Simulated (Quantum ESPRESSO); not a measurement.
## SiC (Moissanite 3C) in Quantum ESPRESSO: the effect of target pressure

SiC (Moissanite 3C):

```
Si C
1.0
     0.00000    2.17900    2.17900
     2.17900    0.00000    2.17900
     2.17900    2.17900    0.00000
Si C
1 1
Direct
  0.00000 0.00000 0.00000
  0.75000 0.75000 0.75000
```

Alike in all runs:

| Quantity | Value |
| --- | --- |
| Program | Quantum ESPRESSO 7.5 |
| Task | phonons |
| Functional | LDA |
| Potentials or basis | GBRV 1.5 LDA |
| Cutoff | 612 eV |
| Density cutoff | 4898 eV |
| k mesh | 6 × 6 × 6, shifted |
| Occupations | fermi-dirac, width 0.05 eV |
| Spin | no spin polarisation |

Each run relaxes the cell or the atoms first.

| target pressure | relaxed volume (Å³/atom) | dielectric constant (mean) | highest phonon frequency (cm⁻¹) |
| --- | --- | --- | --- |
| 0 GPa | ? | ? | ? |
| 5 GPa | 9.93 | 6.87 | 818 |
| 10 GPa | 9.74 | 6.83 | 836 |
| 20 GPa | 9.40 | 6.76 | 869 |
| 40 GPa | 8.86 | 6.66 | 929 |

Problem. What does the run with target pressure 0 GPa give?

Solution. Relaxed volume 10.14 Å³/atom; dielectric constant 6.92 mean; highest phonon frequency 798 cm⁻¹.

Worked out: In Murnaghan's law V^(-B') rises as a straight line in P. The other rows fit best with B' = 3.7, V0 = 10.14 Å³/atom and B0 = 228 GPa, which gives 10.14 Å³/atom at 0 GPa, against the run's 10.14. A parabola through the other rows of the dielectric constant, of slope -0.009  per GPa there, extrapolates to 6.91 , against the run's 6.92. A parabola through the other rows of the highest phonon frequency, of slope 3.69 cm⁻¹ per GPa there, extrapolates to 800 cm⁻¹, against the run's 798.

Caveats: the cell is more than 3 GPa from zero pressure, which shifts response properties (some runs).

Cost: 5 timed runs behind this (LDA phonon) needed 64 to 71 s of wall time each (median 66 s), on one thread of Intel Xeon Platinum 8375C (Ice Lake). The hosts were shared with other jobs, which can slow a run.
